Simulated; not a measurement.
YSn3: the effect of functional

Crystal: YSn3.

```
Sn Y
1.0
     4.70033    0.00000    0.00000
     0.00000    4.70033    0.00000
     0.00000    0.00000    4.70033
Sn Y
3 1
Direct
  0.00000 0.50000 0.50000
  0.50000 0.00000 0.50000
  0.50000 0.50000 0.00000
  0.00000 0.00000 0.00000
```

The cell is a database's computed one.

Alike in all runs:

```yaml
Program: an electronic-structure code
Task: band structure
Potentials_or_basis: all-electron LAPW, scalar-relativistic
Cutoff: 152 eV (chosen from the basis error)
Basis_error_allowed: 0.002 eV/atom
k_mesh: 6 × 6 × 6
Occupations: fermi-dirac, width 0.05 eV
Spin: no spin polarisation
```

Task: One run gave: pressure -1.9 GPa. Which functional did it use?
A. r2SCAN
B. PBEsol
C. LDA

Result: B.

| functional | pressure (GPa) |
| --- | --- |
| PBEsol | -1.9 |
| LDA | -3.7 |
| r2SCAN | 0.0 |

Time and hardware: 3 timed runs behind this (inputs of 4 atoms) took 26 to 33 s of wall time each, on 2 threads of Intel Xeon at 2.5 GHz (Skylake/Cascade Lake). The hosts were shared with other jobs. The program was a development build.
